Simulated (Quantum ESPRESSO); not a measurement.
## NiO2 under changes of volume

One of the cells (10.443 Å³/atom); the others are scaled copies at fixed shape and fractional positions:

```
CELL_PARAMETERS angstrom
2.79878 0.00000 0.00000
-1.39939 2.42382 0.00000
0.00000 0.00000 4.61827
ATOMIC_POSITIONS crystal
Ni 0.00000 0.00000 0.50000
O 0.33333 0.66667 0.29396
O 0.66667 0.33333 0.70604
```

The cell comes from a database or a generator and needn't be the stable form of this composition.

| Property | Result |
| --- | --- |
| Program | Quantum ESPRESSO 7.5 |
| Functional | PBE |
| Potentials or basis | SSSP 1.3 efficiency PBE |
| Cutoff | 748 eV |
| Density cutoff | 5987 eV |
| k mesh | 11 × 11 × 6 |
| Occupations | fermi-dirac, width 0.05 eV |
| Spin | collinear spin, ferromagnetic start |
| Starting moments | [1.0, 0.0, 0.0] μB |

| volume (Å³/atom) | energy over the lowest point (meV/atom) | pressure (GPa) | gap on the mesh (eV) | largest force (eV/Å) |
| --- | --- | --- | --- | --- |
| 9.816 | ? | ? | ? | ? |
| 10.025 | 21.56 | 11.9 | 1.02 | 0.566 |
| 10.234 | 8.79 | 7.2 | 1.00 | 0.264 |
| 10.443 | 1.80 | 3.0 | 0.98 | 0.014 |
| 10.652 | 0.00 | -0.7 | 0.95 | 0.269 |
| 10.861 | 2.84 | -4.1 | 0.93 | 0.505 |
| 11.070 | 9.83 | -7.1 | 0.91 | 0.722 |

Q: What does the run at 9.816 Å³/atom give?

A: Energy over the lowest point 40.81 meV/atom; pressure 17.1 GPa; gap on the mesh 1.05 eV; largest force 0.894 eV/Å.

Worked out: A Birch-Murnaghan fit of order 3 (a polynomial in V^(-2/3)) to the other rows has its minimum at 10.62 Å³/atom with B0 = V·E''(V) = 183 GPa and B' = 4.6 at fixed shape and positions, which overstates the stiffness. It gives 40.81 meV/atom at 9.816 Å³/atom, against the run's 40.81, and -dE/dV = 17.4 GPa, against 17.1. A straight line through the other rows of the gap, of slope -1.14 eV per unit of ln V, extrapolates to 1.05 eV, against the run's 1.05.

Energies are extrapolated to zero smearing.

Caveats: an odd mesh through Γ misses points on the zone boundary, where band edges often lie.

Run times: 7 timed runs behind this (PBE single point; inputs of 3 atoms) took 2.7 to 3.1 min of wall time each (median 2.8 min), on 2 threads of Intel Xeon Platinum 8375C (Ice Lake). Launch command: `OMP_NUM_THREADS=2 pw.x -in pw.in > pw.out`. The hosts were shared with other jobs.
